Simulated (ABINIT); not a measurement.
A calculation with ABINIT 10.8.3 (patched build) of GdP (ASE script, structure from a POSCAR):

The input run.py:

```python
import json, os
import numpy as np
from ase.units import GPa
from ase.calculators.abinit import Abinit, AbinitProfile
from ase.io import read

atoms = read('POSCAR')
atoms.set_initial_magnetic_moments([7.0, 0.0])

profile = AbinitProfile(command='abinit', pp_paths=[os.path.abspath('pseudos')])
params = dict(
    pps='pawxml', xc='PBE',
    ecut=544.2277,
    pawecutdg=1088.4554,
    kptopt=1,
    ngkpt=[8, 8, 8],
    nshiftk=1,
    shiftk=[0.0, 0.0, 0.0],
    ixc=11,
    nband=21,
    occopt=3,
    tsmear=0.05,
    nstep=100,
    tolvrs=1e-09,
    prtwf=0,
    prtden=0,
)

atoms.calc = Abinit(profile=profile, directory='run', **params)
energy = atoms.get_potential_energy()
forces = atoms.get_forces()
stress = atoms.get_stress()
print(f'energy {energy:.6f} eV')
print('forces (eV/A)')
print(np.round(forces, 5))
print('stress (GPa, Voigt, tension positive)', np.round(stress / GPa, 4))
json.dump(dict(energy=energy, forces=forces.tolist(), stress=stress.tolist(), cell=atoms.cell.tolist(), frac=atoms.get_scaled_positions(wrap=False).tolist()), open('results.json', 'w'))
```

POSCAR

```
GdP
1.0
    0.0000000000      2.8699375197      2.8699375197
    2.8699375197      0.0000000000      2.8699375197
    2.8699375197      2.8699375197      0.0000000000
Gd P
1 1
Direct
    0.0000000000      0.0000000000      0.0000000000
    0.5000000000      0.5000000000      0.5000000000
```

Potentials or basis: JTH PAW PBE v2.0.

Command:

```bash
$ python run.py
```

The cell comes from a database or a generator and needn't be the stable form of this composition.

Task: Write the same calculation in another form: native input, structure from a POSCAR.

Result: As run:

File run.abi:

```
# Pseudopotentials
pp_dirpath "./"
pseudos "Gd.GGA_PBE-JTH.xml, P.GGA_PBE-JTH.xml"

# Structure
structure "poscar:POSCAR"
natom 2

# Plane-wave basis
ecut 20.0
pawecutdg 40.0

# k points
kptopt 1
ngkpt 8 8 8
nshiftk 1
shiftk 0.0 0.0 0.0

# Exchange and correlation
ixc 11

# Bands and occupations
nband 21
occopt 3
tsmear 0.00183747

# Spin
nsppol 2
spinat
     0.0000000000     0.0000000000     7.0000000000
     0.0000000000     0.0000000000     0.0000000000

# SCF cycle
nstep 100
tolvrs 1.0e-9

# Output
iomode 3
prtwf 0
prtden 0
prteig 0
prtebands 0
enunit 1
```

File POSCAR:

```
GdP
1.0
    0.0000000000      2.8699375197      2.8699375197
    2.8699375197      0.0000000000      2.8699375197
    2.8699375197      2.8699375197      0.0000000000
Gd P
1 1
Direct
    0.0000000000      0.0000000000      0.0000000000  Gd
    0.5000000000      0.5000000000      0.5000000000  P
```

Potentials or basis: JTH PAW PBE v2.0.

The run is started by

```sh
$ abinit run.abi > log 2>&1
```

Both were run:

|  | ASE script, structure from a POSCAR | native input, structure from a POSCAR |
| --- | --- | --- |
| Pressure | 0.3 GPa | 0.3 GPa |
| Band gap on the k mesh | none (metal or under the smearing width) | none (metal or under the smearing width) |
| Net moment | 1.00 μB per cell | 1.00 μB per cell |
| Site moments | Gd +1.02; P -0.02 μB | Gd +1.02; P -0.02 μB |
| Valence electrons inside the program's atomic spheres | Gd 15.49; P 1.57 | Gd 15.49; P 1.57 |

Keys that steer only the numerical path or the files written may differ.

Caveat: spin-orbit coupling is left out, which moves the levels of the heavy elements; the moment fell far below its start of 7 μB, so a state of higher moment may lie lower in energy; a cell with one magnetic atom can't hold antiferromagnetic order, which such compounds often take; without U or exact exchange the f levels are misplaced, which can close gaps and shift moments and volumes.

Run times: of two timed runs behind this (PBE single point; inputs of 2 atoms), the shorter needed 3 min of wall time and the longer 3.3 min, on one thread of Arm Neoverse V1. The hosts were shared with other jobs, which can slow a run.
